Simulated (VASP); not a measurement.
Crystal: EuSe.

```
CELL_PARAMETERS angstrom
0.00000 3.09550 3.09550
3.09550 0.00000 3.09550
3.09550 3.09550 0.00000
ATOMIC_POSITIONS crystal
Eu 0.00000 0.00000 0.00000
Se 0.50000 0.50000 0.50000
```

* Program: VASP 6.6.1
* Task: single point
* Functional: PBE
* Potentials or basis: VASP PAW PBE potentials, release 64 (Eu, Se)
* Cutoff: 520 eV
* k mesh: 8 × 8 × 8
* Occupations: fermi-dirac, width 0.05 eV
* Spin: collinear spin, ferromagnetic start
* Starting moments: [7.0, 0.0] μB

On this cell: pressure -1.9 GPa; largest force zero by symmetry; net moment 6.99 μB per cell; site moments Eu +6.61; Se -0.06 μB; band gap on the k mesh none (metal or under the smearing width).

The same run follows on a disturbed copy (atoms moved at random, drawn with an rms of 0.05 Å):

```
Eu Se
1.0
     0.00000    3.09550    3.09550
     3.09550    0.00000    3.09550
     3.09550    3.09550    0.00000
Eu Se
1 1
Direct
  0.01112 0.99827 0.99498
  0.50271 0.49315 0.50386
```

Question: What changes?

Answer: The energy (extrapolated to zero smearing) moves by +1.3 meV/atom; pressure -1.8 GPa; largest force 0.123 eV/Å; net moment 6.99 μB per cell; site moments Eu +6.61; Se -0.06 μB; band gap on the k mesh none (metal or under the smearing width).

Forces on the atoms (eV/Å):
```
Eu   0.033  0.004 -0.118
Se  -0.033 -0.004  0.118
```

Stress tensor (GPa, compression positive):
```
-1.85  0.00  0.00
 0.00 -1.86  0.00
 0.00  0.00 -1.76
```

Caveats: spin-orbit coupling is left out, which moves the levels of the heavy elements; a cell with one magnetic atom can't hold antiferromagnetic order, which such compounds often take; without U or exact exchange the f levels are misplaced, which can close gaps and shift moments and volumes.

Of two timed runs behind this (PBE single point; inputs of 2 atoms), the shorter needed 94 s of wall time and the longer 13 min, on one MPI rank of Intel Xeon Platinum 8559C (Emerald Rapids). Launch command: `mpirun -np 1 vasp_std > vasp.out`. The hosts were shared with other jobs, which can slow a run.
